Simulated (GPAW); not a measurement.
## PbO (Litharge): single point with PBE

Crystal: PbO (Litharge).

```xyz
4
Lattice="3.9900 0.0000 0.0000 0.0000 3.9900 0.0000 0.0000 0.0000 5.0100" Properties=species:S:1:pos:R:3 pbc="T T T"
Pb    1.9950    0.0000    3.8076
Pb    0.0000    1.9950    1.2024
O     1.9950    1.9950    0.0000
O     0.0000    0.0000    0.0000
```

```
Program             : GPAW 26.7.0
Task                : single point
Functional          : PBE
Potentials or basis : GPAW PAW data sets (gpaw-data 1.2.1)
Cutoff              : 650 eV
Basis               : pw
k mesh              : 5 × 5 × 4
Occupations         : fermi-dirac, width 0.05 eV
Spin                : no spin polarisation
```

The pressure is 1.2 GPa. The largest force is 0.079 eV/Å and the band gap on the k mesh is 1.59 eV, indirect (least direct gap 2.39 eV).

Forces on the atoms (eV/Å):
```
Pb   0.000  0.000  0.079
Pb   0.000  0.000 -0.079
O    0.000  0.000  0.000
O    0.000  0.000  0.000
```

Stress tensor (GPa, compression positive):
```
1.47 0.00 0.00
0.00 1.47 0.00
0.00 0.00 0.69
```

Levels at points of the mesh, in eV from the valence-band top:
| k point | band 18 | band 19 | band 20 | band 21 | band 22 | band 23 |
| --- | --- | --- | --- | --- | --- | --- |
| (0.00, 0.00, 0.00) | -1.62 | -1.62 | 0.00 | 2.39 | 5.51 | 5.51 |
| (0.00, 0.00, 0.50) | -1.65 | -1.65 | -0.97 | 2.03 | 3.90 | 3.90 |

Wall time 59 s on 1 thread of Intel(R) Xeon(R) Processor @ 2.50GHz (Skylake/Cascade Lake), on a shared host, peak memory 0.19 GiB.

Caveat: the cutoff is short for stress and forces, so pressures can be off by a GPa or more; spin-orbit coupling is left out, which as a rule narrows the gap of such compounds by several tenths of an eV; an odd mesh through Γ misses points on the zone boundary, where band edges often lie.
